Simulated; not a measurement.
**A point defect in Si**

Level of theory: DFT PBE, scalar-relativistic, plane waves, PAW. (420 eV cutoff, 2×2×2 k-mesh, shifted by half a step, Gaussian smearing of 0.02 eV, collinear spin in charge +1, -1 alone)

Host crystal, relaxed:

```
Si
1.0
     3.85128    0.00000    0.00000
    -1.92564    3.33531    0.00000
     0.00000    0.00000    6.36502
Si
4
Direct
  0.33333 0.66667 0.06293
  0.66667 0.33333 0.56293
  0.33333 0.66667 0.43707
  0.66667 0.33333 0.93707
```

Supercell of 48 atoms, rows in host cell vectors: 2 0 -1; -2 -2 -1; 0 2 -1. Atoms relax at the host's cell, keeping the symmetry that the supercell leaves at the site. The cell is small, so energies carry finite-size errors of tenths of an eV. The host's Kohn–Sham gap is 0.45 eV. Atoms are taken from and returned to the elements' standard states. Charged cells are corrected for image charges with the computed static dielectric tensor (mean 13.0) and aligned with the host's potential at far atoms (alignment terms reach 0.20 eV). No band-filling term is added, and the Fermi level counts from the host's valence band top.

Starting moments were lost in some runs.

The defect is a foreign atom on a Si site at (0.333, 0.667, 0.063) of the host cell.

| charge | E_f at the valence band top (eV) | over the neutral state (eV) | moment (μB) | largest move (Å) | atoms near the site |
| --- | --- | --- | --- | --- | --- |
| +1 | 1.92 | 0.39 | 0.00 | 0.34 | 3 Si at 2.02 Å, 1 Si at 2.04 Å |
| 0 | 1.53 | 0.00 | 0.00 | 0.34 | 3 Si at 2.02 Å, 1 Si at 2.05 Å |
| -1 | 2.25 | 0.72 | 0.10 | 0.35 | 3 Si at 2.02 Å, 1 Si at 2.05 Å |

Among the charges computed the stable one is 0 at the valence band top and stays so across the gap. In charge +1, -1 the extra carrier would gain by moving to a band edge of the host, so it isn't bound in the gap. In charge +1, -1 the cell has partly filled bands: a level of the defect may be part filled, the carrier may sit in the host's bands, or levels may cross between the k points, so transitions that involve it are doubtful. Fractional moments come from partly filled bands of the small cell.

Which element is it? Judge by the nearest distance in charge 0 and covalent radii.
A. Y
B. F
C. In
D. Te
E. C

E. The nearest neighbour is Si at 2.02 Å, and the summed covalent radii with Si are 1.87 Å for C, 1.68 Å for F, 2.53 Å for In, 2.49 Å for Te, 3.01 Å for Y, so C fits best. Bonds can miss such sums by a tenth of an ångström or more.

Cost: 6 of the runs behind this (inputs of 2 to 48 atoms) took 1.4 s to 2.2 min of wall time each (median 48 s), on 1 to 4 threads of Arm Neoverse V1 (where recorded). For example: PBE single point, 7.5 s on 4 threads; PBE relaxation (3 runs), 88 s to 2.2 min each on 4 threads. Launch command of the longest: `dft run input.yaml --threads 4 --pin off --max-ram 6144MiB --backend cpu --events-out ev --progress --plain --runs-dir out`. Each time covers all that its run computed. Some machines were shared with other jobs. The program was a development build.
